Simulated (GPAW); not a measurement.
# Ti in GPAW: the effect of target pressure

Crystal: Ti.

```
Ti
1.0
     4.56737    0.00000    0.00000
    -2.28369    3.95546    0.00000
     0.00000    0.00000    2.82624
Ti
3
Direct
  0.66667 0.33333 0.50000
  0.33333 0.66667 0.50000
  0.00000 0.00000 0.00000
```

This isn't the form of Ti at room conditions, which is hcp.

Alike in all runs:

- Program: GPAW 26.7.0
- Task: relaxation of cell and atoms
- Functional: PBEsol
- Potentials or basis: PAW data sets generated in the run's folder for this functional
- Cutoff: 600 eV
- Basis: pw
- k mesh: 5 × 5 × 6
- Occupations: fermi-dirac, width 0.05 eV
- Spin: no spin polarisation

Each run relaxes the cell or the atoms first.

```tsv
target pressure	target pressure	relaxed volume (Å³/atom)
0 GPa	-	16.42
2 GPa	2 GPa	?
5 GPa	5 GPa	15.79
10 GPa	10 GPa	15.25
20 GPa	20 GPa	14.39
30 GPa	30 GPa	13.70
```

**Question.** What does the run with target pressure 2 GPa give?

**Answer.** Relaxed volume 16.15 Å³/atom.

Worked out: In Murnaghan's law V^(-B') rises as a straight line in P. The other rows fit best with B' = 3.5, V0 = 16.42 Å³/atom and B0 = 119 GPa, which gives 16.15 Å³/atom at 2 GPa, against the run's 16.15.

Caveats: all runs use coarse meshes; the real-space grid changes only in steps as the cell moves; the volume moved by over 15 % at a fixed basis, so the end points are rough (some runs).

Cost: 6 timed runs behind this (PBEsol cell relaxation; inputs of 3 atoms) took 2 to 2.7 min of wall time each (median 2.3 min), on one thread of Arm Neoverse V1. The hosts were shared, so the times are rough.
